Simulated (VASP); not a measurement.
Here is a VASP 6.6.1 calculation.

Contents of run.py:

```python
from ase.calculators.vasp import Vasp
from ase.dft.bandgap import bandgap
from ase.io import read

atoms = read('TlBr.cif')
calc = Vasp(
    directory='calc',
    xc='lda',
    pp='LDA',
    setups='materialsproject',
    prec='Accurate',
    encut=520,
    ediff=1e-06,
    ismear=0,
    sigma=0.05,
    lreal=False,
    lasph=True,
    nelm=100,
    algo='Normal',
    isif=2,
    lwave=False,
    lcharg=False,
    kpts=[7, 7, 7],
    gamma=True,
    nbands=17,
)
atoms.calc = calc

print('energy (eV):', atoms.get_potential_energy())
print('free energy (eV):', atoms.get_potential_energy(force_consistent=True))
print('forces (eV/A):')
print(atoms.get_forces())
print('stress (eV/A^3, Voigt):', atoms.get_stress())
print('Fermi level (eV):', calc.get_fermi_level())
gap, top, bottom = bandgap(calc)
print('band gap (eV):', gap, 'from (spin, k, band)', top, 'to', bottom)
```

File TlBr.cif:

```cif
data_TlBr
_cell_length_a 4.72636079
_cell_length_b 4.72636079
_cell_length_c 4.72636079
_cell_angle_alpha 60.00000000
_cell_angle_beta 60.00000000
_cell_angle_gamma 60.00000000
_space_group_name_H-M_alt 'P1'
_space_group_name_Hall 'P 1'
_space_group_IT_number 1
loop_
_space_group_symop_operation_xyz
'x,y,z'
loop_
_atom_site_label
_atom_site_type_symbol
_atom_site_symmetry_multiplicity
_atom_site_Wyckoff_symbol
_atom_site_fract_x
_atom_site_fract_y
_atom_site_fract_z
_atom_site_occupancy
Tl1 Tl 1 a 0.0000000000 0.0000000000 0.0000000000 1
Br1 Br 1 a 0.5000000000 0.5000000000 0.5000000000 1
```

Potentials or basis: VASP PAW LDA potentials, release 64 (Tl_d, Br).

Command:

```console
$ python run.py
```

(1) Estimate the pressure.

(2) Predict the band gap on the k mesh.

## Answers

(1) -2.3 GPa.

(2) 2.20 eV, direct.

Caveat: spin-orbit coupling is left out, which as a rule narrows the gap of such compounds by several tenths of an eV; an odd mesh through Γ misses points on the zone boundary, where band edges often lie.

The LDA single point behind this (2 atoms in its input) took 10 s of wall time on one MPI rank of Intel Xeon 6975P-C (Granite Rapids). The host was shared, so the time is rough.
